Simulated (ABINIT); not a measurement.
ZrS:

```xyz
2
Lattice="0.0000 2.6250 2.6250 2.6250 0.0000 2.6250 2.6250 2.6250 0.0000" Properties=species:S:1:pos:R:3 pbc="T T T"
Zr    0.0000    0.0000    0.0000
S     2.6250    2.6250    2.6250
```

Program: ABINIT 10.8.3 (patched build). Alike in all runs: no spin polarisation; cell as given; smearing fermi-dirac 0.05 eV. Hardware: 1 thread of Arm Neoverse V2, with other jobs on the host.

Order these runs on this cell by their wall time, lowest first.
A. task band structure; level PBEsol; potentials or basis PseudoDojo NC SR PBEsol v0.4.1 standard; k mesh 9 × 9 × 9; cutoff (eV) 898; mesh quality not flagged
B. task single point; level LDA; potentials or basis JTH PAW LDA v2.0; k mesh 12 × 12 × 12; cutoff (eV) 544; fine-grid cutoff 1088.46 eV; mesh quality not flagged
C. task single point; level LDA; potentials or basis JTH PAW LDA v2.0; k mesh 4 × 4 × 4; cutoff (eV) 544; fine-grid cutoff 1088.46 eV; mesh quality coarse
D. task band structure; level rPW86PBE; potentials or basis JTH PAW PBE v2.0; k mesh 9 × 9 × 9; cutoff (eV) 544; fine-grid cutoff 1088.46 eV; mesh quality not flagged

C (3.1 s), B (22 s), D (54 s), A (120 s).

Caveats: some runs use coarse meshes.
